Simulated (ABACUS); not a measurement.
# TiPt (Pm-3m) in ABACUS: equation of state, part 2 of 2

ABACUS 3.10.1. The steps go on from the part before.

## 3. Equation of state, PBE, 15.61 Å³/atom (volume scaled by 0.96)

File INPUT:

```
INPUT_PARAMETERS
suffix              TiPt
calculation         scf
basis_type          pw
pseudo_dir          ./
symmetry            1
dft_functional      pbe
ecutwfc             84
pseudo_rcut         10
nspin               1
nbands              19
ks_solver           dav
smearing_method     fd
smearing_sigma      0.00367493
scf_thr             1e-08
scf_nmax            100
mixing_type         broyden
mixing_beta         0.7
cal_force           1
cal_stress          1
kpar                4
```

File STRU:

```
ATOMIC_SPECIES
Pt 195.0840 Pt.upf
Ti 47.8670 Ti.upf

LATTICE_CONSTANT
1.8897261246

LATTICE_VECTORS
3.1488595765 0.0000000000 0.0000000000
0.0000000000 3.1488595765 0.0000000000
0.0000000000 0.0000000000 3.1488595765

ATOMIC_POSITIONS
Direct

Pt
0.0
1
0.0000000000 0.0000000000 0.0000000000 1 1 1

Ti
0.0
1
0.5000000000 0.5000000000 0.5000000000 1 1 1
```

File KPT:

```
K_POINTS
0
Gamma
8 8 8 0 0 0
```

Potentials or basis: PseudoDojo NC SR 0.4.1 PBE standard, plane waves.

Command:

```bash
$ OMP_NUM_THREADS=1 mpirun -np 4 abacus > log
```

It converged, with:

```yaml
Free_energy: -5170.2937 eV
Pressure: 5.7 GPa
Band_gap_on_the_k_mesh: none (metal or under the smearing width)
```

## 4. Equation of state, PBE, 15.94 Å³/atom (volume scaled by 0.98)

INPUT is that of step 3.

STRU, as its differences from that of step 3:

```diff
@@ -8,5 +8,5 @@
 LATTICE_VECTORS
-3.1488595765 0.0000000000 0.0000000000
-0.0000000000 3.1488595765 0.0000000000
-0.0000000000 0.0000000000 3.1488595765
+3.1705765357 0.0000000000 0.0000000000
+0.0000000000 3.1705765357 0.0000000000
+0.0000000000 0.0000000000 3.1705765357
```

KPT is that of step 3.

Command:

```bash
$ OMP_NUM_THREADS=1 mpirun -np 4 abacus > log
```

It converged, with:

```
Free energy            : -5170.3086 eV
Pressure               : 1.6 GPa
Band gap on the k mesh : none (metal or under the smearing width)
```

## 5. Equation of state, PBE, 16.26 Å³/atom

INPUT is that of step 4.

STRU, as its differences from that of step 4:

```diff
@@ -8,5 +8,5 @@
 LATTICE_VECTORS
-3.1705765357 0.0000000000 0.0000000000
-0.0000000000 3.1705765357 0.0000000000
-0.0000000000 0.0000000000 3.1705765357
+3.1920000000 0.0000000000 0.0000000000
+0.0000000000 3.1920000000 0.0000000000
+0.0000000000 0.0000000000 3.1920000000
```

KPT is that of step 4.

Command:

```bash
$ OMP_NUM_THREADS=1 mpirun -np 4 abacus > log
```

Results (log left out):

```yaml
Free_energy: -5170.3077 eV
Pressure: -2.0 GPa
Band_gap_on_the_k_mesh: none (metal or under the smearing width)
```

## 6. Equation of state, PBE, 16.59 Å³/atom (volume scaled by 1.02)

INPUT is that of step 5.

STRU, as its differences from that of step 5:

```diff
@@ -8,5 +8,5 @@
 LATTICE_VECTORS
-3.1920000000 0.0000000000 0.0000000000
-0.0000000000 3.1920000000 0.0000000000
-0.0000000000 0.0000000000 3.1920000000
+3.2131396889 0.0000000000 0.0000000000
+0.0000000000 3.2131396889 0.0000000000
+0.0000000000 0.0000000000 3.2131396889
```

KPT is that of step 5.

Potentials or basis: PseudoDojo NC SR 0.4.1 PBE standard, plane waves.

Command:

```bash
$ OMP_NUM_THREADS=1 mpirun -np 4 abacus > log
```

It converged, with:

```
Free energy            : -5170.2927 eV
Pressure               : -5.3 GPa
Band gap on the k mesh : none (metal or under the smearing width)
```

## 7. Equation of state, PBE, 16.91 Å³/atom (volume scaled by 1.04)

INPUT is that of step 6.

STRU, as its differences from that of step 6:

```diff
@@ -8,5 +8,5 @@
 LATTICE_VECTORS
-3.2131396889 0.0000000000 0.0000000000
-0.0000000000 3.2131396889 0.0000000000
-0.0000000000 0.0000000000 3.2131396889
+3.2340048170 0.0000000000 0.0000000000
+0.0000000000 3.2340048170 0.0000000000
+0.0000000000 0.0000000000 3.2340048170
```

KPT is that of step 6.

Potentials or basis: PseudoDojo NC SR 0.4.1 PBE standard, plane waves.

Command:

```bash
$ OMP_NUM_THREADS=1 mpirun -np 4 abacus > log
```

running log:

```text
ABACUS v3.10.1

               Atomic-orbital Based Ab-initio Computation at UStc

 ------------------------------------------------------------------------------------

 READING GENERAL INFORMATION
                           global_out_dir = OUT.TiPt/
                           global_in_card = INPUT
                               pseudo_dir = ./
                              orbital_dir =
                                    DSIZE = 4
                                    GSIZE = 1

 READING UNITCELL INFORMATION
                                    ntype = 2
                  lattice constant (Bohr) = 1.88973
              lattice constant (Angstrom) = 1

 READING ATOM TYPE 1
                               atom label = Pt
                      L=0, number of zeta = 1
                      L=1, number of zeta = 1
[... 391 lines left out ...]
       2       -40.1308     0.00390625
       3       -35.3126     0.00390625
       4       -35.3126     0.00390625
       5       -35.3126     0.00390625
       6       -16.2944     0.00390625
[... 104 lines left out ...]
       6       -16.3157      0.0468750
[... 11 lines left out ...]
      18        18.8484    3.64111e-13
      19        19.6626    3.08419e-20

[... levels at 3 further k points ...]

------------------------------------------------------------------------------------------
 TOTAL-FORCE (eV/Angstrom)
------------------------------------------------------------------------------------------
                       Pt1         0.0000000000         0.0000000000         0.0000000000
                       Ti1         0.0000000000         0.0000000000         0.0000000000
------------------------------------------------------------------------------------------

----------------------------------------------------------------
 TOTAL-STRESS (KBAR)
----------------------------------------------------------------
       -82.4117379791        -0.0000000000        -0.0000000000
         0.0000000000       -82.4117379791         0.0000000000
        -0.0000000000         0.0000000000       -82.4117379791
----------------------------------------------------------------
 TOTAL-PRESSURE: -82.411738 KBAR

 --------------------------------------------
 !FINAL_ETOT_IS -5170.2651942727179630 eV
 --------------------------------------------
```

stdout:

```text
ABACUS v3.10.1

               Atomic-orbital Based Ab-initio Computation at UStc

%%%%%%%%%%%%%%%%%%%%%%%%%%%%%%%%%%%%%%%%%%%%%%%%%%%%%%%%%%%%%%%%%%%%%%%%%%%%%%%%%%%%%%%%%%%%%%%%%%%%%%%%%
 Warning: the number of valence electrons in pseudopotential > 10 for Pt: [Xe] 4f14 5d9 6s1
[... 37 lines left out ...]
 TOTAL-STRESS (KBAR)
----------------------------------------------------------------
       -82.4117379791        -0.0000000000        -0.0000000000
         0.0000000000       -82.4117379791         0.0000000000
        -0.0000000000         0.0000000000       -82.4117379791
----------------------------------------------------------------
 TOTAL-PRESSURE: -82.411738 KBAR
```

What came out:

```
Free energy            : -5170.2652 eV
Pressure               : -8.2 GPa
Band gap on the k mesh : none (metal or under the smearing width)
```

## 8. Equation of state, PBE, 17.24 Å³/atom (volume scaled by 1.06)

INPUT is that of step 7.

STRU, as its differences from that of step 7:

```diff
@@ -8,5 +8,5 @@
 LATTICE_VECTORS
-3.2340048170 0.0000000000 0.0000000000
-0.0000000000 3.2340048170 0.0000000000
-0.0000000000 0.0000000000 3.2340048170
+3.2546041292 0.0000000000 0.0000000000
+0.0000000000 3.2546041292 0.0000000000
+0.0000000000 0.0000000000 3.2546041292
```

KPT is that of step 7.

Command:

```bash
$ OMP_NUM_THREADS=1 mpirun -np 4 abacus > log
```

It converged, with:

```
Free energy            : -5170.2264 eV
Pressure               : -10.8 GPa
Band gap on the k mesh : none (metal or under the smearing width)
```

## 9. Equation of state, PBE

Potentials or basis: PseudoDojo NC SR 0.4.1 PBE standard, plane waves.

This step only gathers the single runs of the series.

Results:

* Equilibrium volume: 16.08 Å³/atom
* Bulk modulus: 182 GPa
* Pressure derivative of the bulk modulus: 4.6

Energy against volume, from the lowest point:
```
volume (Å³/atom)  energy (meV/atom)
          15.286              23.72
          15.611               7.45
          15.936               0.00
          16.261               0.43
          16.587               7.91
          16.912              21.68
          17.237              41.06
```

Spin-orbit coupling is left out, which matters for the levels of Pt.
